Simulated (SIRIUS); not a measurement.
# Ti3AlN (Pm-3m) in SIRIUS: reference runs

How does Ti3AlN come out in PBE? The cell is run as given, and energy against volume gives the equilibrium volume and stiffness.

All numbers are computed with SIRIUS 7.12.0; they aren't measurements. Logs are shortened: lines on timing, memory, paths and dates and some standing lists are left out, and cuts for length are marked. The log counts tension as positive stress, the text compression.

**1. The structure**

The structure is cubic, space group Pm-3m (No. 221). The conventional cell has a = 4.117 Å, b = 4.117 Å, c = 4.117 Å, α = 90.00°, β = 90.00°, γ = 90.00°. Ti (site symmetry 4/mmm) is surrounded by 2 N at 2.06 Å. Al (site symmetry m-3m) has 12 Ti at 2.91 Å as nearest neighbours. Around N (site symmetry m-3m) lie 6 Ti at 2.06 Å.

The cell comes from a database or a generator and needn't be the stable form of this composition.

**2. Single point, PBE**

File sirius.json:

```json
{
  "control": {
    "processing_unit": "cpu",
    "std_evp_solver_name": "lapack",
    "gen_evp_solver_name": "lapack",
    "verbosity": 2,
    "print_forces": true,
    "ortho_rf": true,
    "use_second_variation": true,
    "rmt_max": 3.0,
    "num_bands_to_print": 24,
    "save_wf": true
  },
  "parameters": {
    "electronic_structure_method": "full_potential_lapwlo",
    "xc_functionals": ["XC_GGA_X_PBE", "XC_GGA_C_PBE"],
    "core_relativity": "dirac",
    "valence_relativity": "iora",
    "num_fv_states": 42,
    "smearing": "fermi_dirac",
    "smearing_width": 0.0018374661,
    "pw_cutoff": 24,
    "gk_cutoff": 4.67,
    "lmax_apw": 12,
    "lmax_rho": 8,
    "lmax_pot": 8,
    "num_mag_dims": 0,
    "auto_rmt": 0,
    "ngridk": [7, 7, 7],
    "shiftk": [0, 0, 0],
    "num_dft_iter": 80,
    "energy_tol": 1e-07,
    "density_tol": 1e-05,
    "use_symmetry": true
  },
  "settings": {"tol_ne": 1e-10},
  "iterative_solver": {"type": "exact"},
  "mixer": {"type": "anderson", "beta": 0.5, "max_history": 8},
  "unit_cell": {
    "lattice_vectors": [[7.7800186816, 0.0, 0.0], [0.0, 7.7800186816, 0.0], [0.0, 0.0, 7.7800186816]],
    "atom_types": ["Al", "N", "Ti"],
    "atom_files": {"Al": "Al.json", "N": "N.json", "Ti": "Ti.json"},
    "atoms": {"Al": [[0.0, 0.0, 0.0]], "N": [[0.5, 0.5, 0.5]], "Ti": [[0.0, 0.5, 0.5], [0.5, 0.5, 0.0], [0.5, 0.0, 0.5]]}
  }
}
```

File Al.json:

```json
{
  "name": "aluminium",
  "symbol": "Al",
  "number": 13,
  "mass": 26.9815386,
  "rmin": 1e-06,
  "rmt": 2.15,
  "nrmt": 800,
  "rinf": 20.43,
  "core": "1s",
  "valence": [
    {"basis": [{"enu": 0.13, "dme": 0, "n": 0, "auto": 0}, {"enu": 0.13, "dme": 1, "n": 0, "auto": 0}]},
    {"l": 0, "n": 1, "basis": [{"enu": 0.1874, "dme": 0, "n": 0, "auto": 0}]},
    {"l": 1, "n": 2, "basis": [{"enu": 0.23, "dme": 0, "n": 0, "auto": 0}]},
    {"l": 2, "n": 3, "basis": [{"enu": 0.23, "dme": 0, "n": 0, "auto": 0}]},
    {"l": 3, "n": 4, "basis": [{"enu": 0.23, "dme": 0, "n": 0, "auto": 0}]}
  ],
  "lo": [
    {
      "l": 0,
      "basis": [{"enu": 0.1874, "dme": 0, "n": 0, "auto": 0}, {"enu": 0.1874, "dme": 1, "n": 0, "auto": 0}]
    },
    {
      "l": 0,
      "basis": [{"enu": -3.615, "dme": 0, "n": 2, "auto": 1}, {"enu": -3.615, "dme": 1, "n": 2, "auto": 1}]
    },
    {
      "l": 0,
      "basis": [{"enu": -3.615, "dme": 1, "n": 2, "auto": 1}, {"enu": 0.1874, "dme": 0, "n": 0, "auto": 0}]
    },
    {
      "l": 0,
      "basis": [{"enu": 0.1874, "dme": 0, "n": 0, "auto": 0}, {"enu": 3.6487, "dme": 0, "n": 0, "auto": 0}]
    },
    {"l": 1, "basis": [{"enu": 0.23, "dme": 0, "n": 0, "auto": 0}, {"enu": 0.23, "dme": 1, "n": 0, "auto": 0}]},
    {
      "l": 1,
      "basis": [{"enu": -2.2297, "dme": 0, "n": 2, "auto": 1}, {"enu": -2.2297, "dme": 1, "n": 2, "auto": 1}]
    },
    {
      "l": 1,
      "basis": [{"enu": -2.2297, "dme": 1, "n": 2, "auto": 1}, {"enu": 0.23, "dme": 0, "n": 0, "auto": 0}]
    },
    {"l": 1, "basis": [{"enu": 0.23, "dme": 0, "n": 0, "auto": 0}, {"enu": 4.2105, "dme": 0, "n": 0, "auto": 0}]},
    {"l": 2, "basis": [{"enu": 0.23, "dme": 0, "n": 0, "auto": 0}, {"enu": 0.23, "dme": 1, "n": 0, "auto": 0}]},
    {"l": 2, "basis": [{"enu": 0.23, "dme": 1, "n": 0, "auto": 0}, {"enu": 0.23, "dme": 2, "n": 0, "auto": 0}]},
    {"l": 2, "basis": [{"enu": 0.23, "dme": 0, "n": 0, "auto": 0}, {"enu": 3.6048, "dme": 0, "n": 0, "auto": 0}]},
    {"l": 3, "basis": [{"enu": 0.23, "dme": 0, "n": 0, "auto": 0}, {"enu": 0.23, "dme": 1, "n": 0, "auto": 0}]}
  ],
  "free_atom": [... radial grid and density of the free atom, the start of the SCF ...]
}
```

File N.json:

```json
{
  "name": "nitrogen",
  "symbol": "N",
  "number": 7,
  "mass": 14.0067,
  "rmin": 1e-06,
  "rmt": 1.5,
  "nrmt": 800,
  "rinf": 13.03,
  "core": "1s",
  "valence": [
    {"basis": [{"enu": 0.13, "dme": 0, "n": 0, "auto": 0}, {"enu": 0.13, "dme": 1, "n": 0, "auto": 0}]},
    {"l": 0, "n": 1, "basis": [{"enu": 0.0748, "dme": 0, "n": 0, "auto": 0}]},
    {"l": 1, "n": 2, "basis": [{"enu": 0.23, "dme": 0, "n": 0, "auto": 0}]},
    {"l": 2, "n": 3, "basis": [{"enu": 0.23, "dme": 0, "n": 0, "auto": 0}]},
    {"l": 3, "n": 4, "basis": [{"enu": 0.23, "dme": 0, "n": 0, "auto": 0}]}
  ],
  "lo": [
    {
      "l": 0,
      "basis": [{"enu": 0.0748, "dme": 0, "n": 0, "auto": 0}, {"enu": 0.0748, "dme": 1, "n": 0, "auto": 0}]
    },
    {
      "l": 0,
      "basis": [{"enu": 0.0748, "dme": 1, "n": 0, "auto": 0}, {"enu": 0.0748, "dme": 2, "n": 0, "auto": 0}]
    },
    {
      "l": 0,
      "basis": [{"enu": 0.0748, "dme": 0, "n": 0, "auto": 0}, {"enu": 5.4081, "dme": 0, "n": 0, "auto": 0}]
    },
    {"l": 1, "basis": [{"enu": 0.23, "dme": 0, "n": 0, "auto": 0}, {"enu": 0.23, "dme": 1, "n": 0, "auto": 0}]},
    {"l": 1, "basis": [{"enu": 0.23, "dme": 1, "n": 0, "auto": 0}, {"enu": 0.23, "dme": 2, "n": 0, "auto": 0}]},
    {"l": 1, "basis": [{"enu": 0.23, "dme": 0, "n": 0, "auto": 0}, {"enu": 6.3633, "dme": 0, "n": 0, "auto": 0}]},
    {"l": 2, "basis": [{"enu": 0.23, "dme": 0, "n": 0, "auto": 0}, {"enu": 0.23, "dme": 1, "n": 0, "auto": 0}]},
    {"l": 2, "basis": [{"enu": 0.23, "dme": 1, "n": 0, "auto": 0}, {"enu": 0.23, "dme": 2, "n": 0, "auto": 0}]},
    {"l": 2, "basis": [{"enu": 0.23, "dme": 0, "n": 0, "auto": 0}, {"enu": 7.1633, "dme": 0, "n": 0, "auto": 0}]},
    {"l": 3, "basis": [{"enu": 0.23, "dme": 0, "n": 0, "auto": 0}, {"enu": 0.23, "dme": 1, "n": 0, "auto": 0}]}
  ],
  "free_atom": [... radial grid and density of the free atom, the start of the SCF ...]
}
```

File Ti.json:

```json
{
  "name": "titanium",
  "symbol": "Ti",
  "number": 22,
  "mass": 47.867,
  "rmin": 1e-06,
  "rmt": 2.25,
  "nrmt": 800,
  "rinf": 17.51,
  "core": "1s2s2p",
  "valence": [
    {"basis": [{"enu": 0.13, "dme": 0, "n": 0, "auto": 0}, {"enu": 0.13, "dme": 1, "n": 0, "auto": 0}]},
    {"l": 0, "n": 1, "basis": [{"enu": 0.23, "dme": 0, "n": 0, "auto": 0}]},
    {"l": 1, "n": 2, "basis": [{"enu": 0.23, "dme": 0, "n": 0, "auto": 0}]},
    {"l": 2, "n": 3, "basis": [{"enu": 0.23, "dme": 0, "n": 0, "auto": 0}]},
    {"l": 3, "n": 4, "basis": [{"enu": 0.23, "dme": 0, "n": 0, "auto": 0}]}
  ],
  "lo": [
    {"l": 0, "basis": [{"enu": 0.23, "dme": 0, "n": 0, "auto": 0}, {"enu": 0.23, "dme": 1, "n": 0, "auto": 0}]},
    {
      "l": 0,
      "basis": [{"enu": -1.8903, "dme": 0, "n": 3, "auto": 1}, {"enu": -1.8903, "dme": 1, "n": 3, "auto": 1}]
    },
    {
      "l": 0,
      "basis": [{"enu": -1.8903, "dme": 1, "n": 3, "auto": 1}, {"enu": 0.23, "dme": 0, "n": 0, "auto": 0}]
    },
    {"l": 0, "basis": [{"enu": 0.23, "dme": 0, "n": 0, "auto": 0}, {"enu": 3.3905, "dme": 0, "n": 0, "auto": 0}]},
    {"l": 1, "basis": [{"enu": 0.23, "dme": 0, "n": 0, "auto": 0}, {"enu": 0.23, "dme": 1, "n": 0, "auto": 0}]},
    {
      "l": 1,
      "basis": [{"enu": -1.0303, "dme": 0, "n": 3, "auto": 1}, {"enu": -1.0303, "dme": 1, "n": 3, "auto": 1}]
    },
    {
      "l": 1,
      "basis": [{"enu": -1.0303, "dme": 1, "n": 3, "auto": 1}, {"enu": 0.23, "dme": 0, "n": 0, "auto": 0}]
    },
    {"l": 1, "basis": [{"enu": 0.23, "dme": 0, "n": 0, "auto": 0}, {"enu": 3.8646, "dme": 0, "n": 0, "auto": 0}]},
    {"l": 2, "basis": [{"enu": 0.23, "dme": 0, "n": 0, "auto": 0}, {"enu": 0.23, "dme": 1, "n": 0, "auto": 0}]},
    {"l": 2, "basis": [{"enu": 0.23, "dme": 1, "n": 0, "auto": 0}, {"enu": 0.23, "dme": 2, "n": 0, "auto": 0}]},
    {"l": 2, "basis": [{"enu": 0.23, "dme": 0, "n": 0, "auto": 0}, {"enu": 3.3115, "dme": 0, "n": 0, "auto": 0}]},
    {"l": 3, "basis": [{"enu": 0.23, "dme": 0, "n": 0, "auto": 0}, {"enu": 0.23, "dme": 1, "n": 0, "auto": 0}]},
    {"l": 3, "basis": [{"enu": 0.23, "dme": 0, "n": 0, "auto": 0}, {"enu": 3.667, "dme": 0, "n": 0, "auto": 0}]}
  ],
  "free_atom": [... radial grid and density of the free atom, the start of the SCF ...]
}
```

File sirius_start.json:

```json
{
  "control": {
    "processing_unit": "cpu",
    "std_evp_solver_name": "lapack",
    "gen_evp_solver_name": "lapack",
    "verbosity": 1,
    "print_forces": false,
    "ortho_rf": true,
    "use_second_variation": true,
    "rmt_max": 3.0,
    "num_bands_to_print": 24,
    "save_wf": false
  },
  "parameters": {
    "electronic_structure_method": "full_potential_lapwlo",
    "xc_functionals": ["XC_LDA_X", "XC_LDA_C_PW"],
    "core_relativity": "dirac",
    "valence_relativity": "iora",
    "num_fv_states": 42,
    "smearing": "fermi_dirac",
    "smearing_width": 0.0055123983,
    "pw_cutoff": 24,
    "gk_cutoff": 3.73,
    "lmax_apw": 12,
    "lmax_rho": 8,
    "lmax_pot": 8,
    "num_mag_dims": 0,
    "auto_rmt": 0,
    "ngridk": [3, 3, 3],
    "shiftk": [0, 0, 0],
    "num_dft_iter": 30,
    "energy_tol": 0.01,
    "density_tol": 0.05,
    "use_symmetry": true
  },
  "settings": {"tol_ne": 1e-10},
  "iterative_solver": {"type": "exact"},
  "mixer": {"type": "anderson", "beta": 0.5, "max_history": 8},
  "unit_cell": {
    "lattice_vectors": [[7.7800186816, 0.0, 0.0], [0.0, 7.7800186816, 0.0], [0.0, 0.0, 7.7800186816]],
    "atom_types": ["Al", "N", "Ti"],
    "atom_files": {"Al": "Al.json", "N": "N.json", "Ti": "Ti.json"},
    "atoms": {"Al": [[0.0, 0.0, 0.0]], "N": [[0.5, 0.5, 0.5]], "Ti": [[0.0, 0.5, 0.5], [0.5, 0.5, 0.0], [0.5, 0.0, 0.5]]}
  }
}
```

Potentials or basis: all-electron FP-LAPW, apw+lo standard.

Run with:

```bash
> OMP_NUM_THREADS=2 sirius.scf --input=sirius_start.json --output=start.json
> OMP_NUM_THREADS=2 sirius.scf --input=sirius.json --output=output.json --task=1
```

The program printed:

```text
[info] SIRIUS version : 7.12.0
[info] number of MPI ranks           : 1
[info] MPI grid                      : 1 1
[info] maximum number of OMP threads : 2
[fft] FFT context for density and potential
[fft] =====================================
[fft]   plane wave cutoff                     : 24
[fft]   grid size                             : 64 64 64   total : 262144
[fft]   grid limits                           : -31 32   -31 32   -31 32
[fft]   number of G-vectors within the cutoff : 110003
[fft]   number of G-shells                    : 2733
[fft] FFT context for coarse grid
[fft] =====================================
[fft]   plane wave cutoff                     : 9.34
[fft]   grid size                             : 27 27 27   total : 19683
[fft]   grid limits                           : -13 13   -13 13   -13 13
[fft]   number of G-vectors within the cutoff : 6451
[fft]   number of G-shells                    : 207
[unit cell] lattice vectors
[unit cell]   a1 :       7.7800186816      0.0000000000      0.0000000000
[unit cell]   a2 :       0.0000000000      7.7800186816      0.0000000000
[unit cell]   a3 :       0.0000000000      0.0000000000      7.7800186816
[unit cell] reciprocal lattice vectors
[unit cell]   b1 :       0.8076054267      0.0000000000      0.0000000000
[unit cell]   b2 :       0.0000000000      0.8076054267      0.0000000000
[unit cell]   b3 :       0.0000000000      0.0000000000      0.8076054267
[unit cell] unit cell volume :       470.91434431 [a.u.^3]
[unit cell] 1/sqrt(omega)    :         0.04608176
[unit cell] MT volume        :       198.90575007 (42.24%)
[... 486 lines left out ...]
[find] atom      charge    core leakage
[find] --------------------------------------------------------------------------------
[find]    0   11.169046    0.000000e+00
[find]    1    5.700238    4.455631e-06
[find]    2   20.149845    3.279891e-09
[find]    3   20.149845    3.279891e-09
[find]    4   20.149845    3.279891e-09
[find] total core leakage    : 4.46547039e-06
[find] interstitial charge   : 8.681174
[find] total charge          : 85.999993
[find] Energy
[find] --------------------------------------------------------------------------------
[find] valence_eval_sum               :     -41.87709874
[find] core_eval_sum                  :   -1606.13950715
[find] kinetic energy                 :    2883.90341346
[find] enuc                           :   -3423.47711923
[find] <rho|V^{XC}>                   :    -197.07525035
[find] <rho|E^{XC}>                   :    -152.21657909
[find] <mag|B^{XC}>                   :       0.00000000
[find] <rho|V^{H}>                    :   -4334.84476893
[find] smearing (-TS)                 :      -0.00132878
[find] SCF correction                 :      -0.00002522
[find] Total energy                   :   -2859.21269454 (Ha),   -5718.42538908 (Ry)
[find] Free energy (E-TS)             :   -2859.21402332 (Ha),   -5718.42804664 (Ry)
[find] band gap (eV)                  :       0.00000000
[find] Efermi                         :       0.34253183
[ground_state]
[ground_state] ==== total Forces in Ha/bohr =====
[ground_state] atom:    0, force:       0.0000000      0.0000000      0.0000000
[ground_state] atom:    1, force:       0.0000000      0.0000000      0.0000000
[ground_state] atom:    2, force:       0.0000000      0.0000000      0.0000000
[ground_state] atom:    3, force:       0.0000000      0.0000000      0.0000000
[ground_state] atom:    4, force:       0.0000000      0.0000000      0.0000000
[ground_state] ==== contribution from density =====
[ground_state] atom:    0, force:       0.0000000      0.0000000      0.0000000
[ground_state] atom:    1, force:       0.0000000      0.0000000      0.0000000
[ground_state] atom:    2, force:       0.0000000      0.0000000      0.0000000
[ground_state] atom:    3, force:       0.0000000      0.0000000      0.0000000
[ground_state] atom:    4, force:       0.0000000      0.0000000      0.0000000
[ground_state] ==== contribution from Hartree potential =====
[ground_state] atom:    0, force:       0.0000000      0.0000000      0.0000000
[ground_state] atom:    1, force:       0.0000000      0.0000000      0.0000000
[ground_state] atom:    2, force:       0.0000000      0.0000000      0.0000000
[ground_state] atom:    3, force:       0.0000000      0.0000000      0.0000000
[ground_state] atom:    4, force:       0.0000000      0.0000000      0.0000000
[ground_state] ==== contribution from IBS =====
[ground_state] atom:    0, force:       0.0000000      0.0000000      0.0000000
[ground_state] atom:    1, force:       0.0000000      0.0000000      0.0000000
[ground_state] atom:    2, force:       0.0000000      0.0000000      0.0000000
[ground_state] atom:    3, force:       0.0000000      0.0000000      0.0000000
[ground_state] atom:    4, force:       0.0000000      0.0000000      0.0000000
```

Wall time 4.6 min (2 threads of Arm Neoverse V2, shared host); peak memory 1.1 GiB.

Results:

```yaml
Free_energy: -77803.1771 eV
Band_gap_on_the_k_mesh: none (metal or under the smearing width)
All_electrons_inside_the_program's_atomic_spheres: Ti 20.15; Al 11.17; N 5.70 (radii Al 2.15, N 1.5, Ti 2.25 bohr)
```

[end of part 1 of 4]
